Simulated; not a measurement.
BiPt: the effect of target pressure

BiPt:

```
Bi Pt
1.0
     4.31500    0.00000    0.00000
    -2.15750    3.73690    0.00000
     0.00000    0.00000    5.49000
Bi Pt
2 2
Direct
  0.66667 0.33333 0.75000
  0.33333 0.66667 0.25000
  0.00000 0.00000 0.50000
  0.00000 0.00000 0.00000
```

Alike in all runs:

* Program: an electronic-structure code
* Task: relaxation of cell and atoms
* Functional: PBEsol
* Potentials or basis: built-in PAW
* Cutoff: 420 eV (not typed: the program's choice for these potentials)
* k mesh: 7 × 7 × 5
* Occupations: fermi-dirac, width 0.05 eV
* Spin: no spin polarisation

Each run relaxes the cell or the atoms first.

```tsv
target pressure	relaxed volume (Å³/atom)
0 GPa	?
2 GPa	22.24
5 GPa	21.77
10 GPa	21.10
20 GPa	20.04
30 GPa	19.21
```

What does the run with target pressure 0 GPa give?

Relaxed volume 22.59 Å³/atom.

Worked out: In Murnaghan's law V^(-B') rises as a straight line in P. The other rows fit best with B' = 4.5, V0 = 22.58 Å³/atom and B0 = 126 GPa, which gives 22.58 Å³/atom at 0 GPa, against the run's 22.59.

Caveats: the plane-wave basis is chosen anew once the cell has moved, so the energies of steps on either side of that aren't comparable; the PAW data sets come from PBE, with cores solved anew for the run's functional, which leaves a small shift of forces and pressure.

Timing: 6 timed runs behind this (PBEsol cell relaxation; inputs of 4 atoms) needed 18 to 27 s of wall time each (median 21 s), on one thread of Intel Xeon at 2.3 GHz. Launch command: `dft run input.yaml --threads 1 --pin off --max-ram 3584MiB --backend cpu --events-out ev --progress --plain --runs-dir out`. The hosts were shared, and the program was a development build.
